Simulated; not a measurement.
TaS2:

```
CELL_PARAMETERS angstrom
3.33852 0.00000 0.00000
-1.66926 2.89124 0.00000
0.00000 0.00000 12.55107
ATOMIC_POSITIONS crystal
Ta 0.00000 0.00000 0.75000
Ta 0.00000 0.00000 0.25000
S 0.33333 0.66667 0.37347
S 0.66667 0.33333 0.87347
S 0.66667 0.33333 0.62653
S 0.33333 0.66667 0.12653
```

The cell is a database's computed one.

Base run:

```yaml
Program: an electronic-structure code
Functional: r2SCAN
Potentials_or_basis: built-in PAW
Cutoff: "500 eV (not typed: the program's choice for these potentials)"
k_mesh: 9 × 9 × 3
Occupations: fermi-dirac, width 0.05 eV
Spin: no spin polarisation
```

Its results: band gap on the k mesh none (metal or under the smearing width); pressure -0.1 GPa; largest force 0.014 eV/Å.

Task: After a change of settings the same cell gave: band gap on the k mesh none (metal or under the smearing width); pressure -1.4 GPa; largest force 0.226 eV/Å. Which change was it?
A. functional from r2SCAN to PBE; potentials or basis from built-in PAW to SPMS NC; cutoff from 500 eV (not typed: the program's choice for these potentials) to 544 eV (not typed: the program's choice for these potentials)
B. functional from r2SCAN to SVWN5; cutoff from 500 eV (not typed: the program's choice for these potentials) to 420 eV (not typed: the program's choice for these potentials)
C. functional from r2SCAN to PBE0; cutoff from 500 eV (not typed: the program's choice for these potentials) to 420 eV (not typed: the program's choice for these potentials); k mesh from 9 × 9 × 3 to 5 × 5 × 2

Result: C.

Caveats: some runs use coarse meshes; the PAW data sets come from PBE, with cores solved anew for the run's functional, which leaves a small shift of forces and pressure; spin-orbit coupling is left out, which moves the levels of the heavy elements (some runs); this functional lacks dispersion, which binds the layers, so the pressure and a relaxed spacing across them are unreliable (some runs); the thresholds are loose for stress (some runs).

Wall times with 6 atoms in the input: SVWN5 band structure, 9.9 s; r2SCAN band structure, 22 s; PBE band structure, 23 s; PBE0 single point, 33 s. They ran on 2 threads of Arm Neoverse V1. Launch command of the longest: `dft run input.yaml --threads 2 --pin off --max-ram 5632MiB --backend cpu --events-out ev --progress --plain --runs-dir out`. Each time covers all that its run computed. The hosts were shared, and the program was a development build.
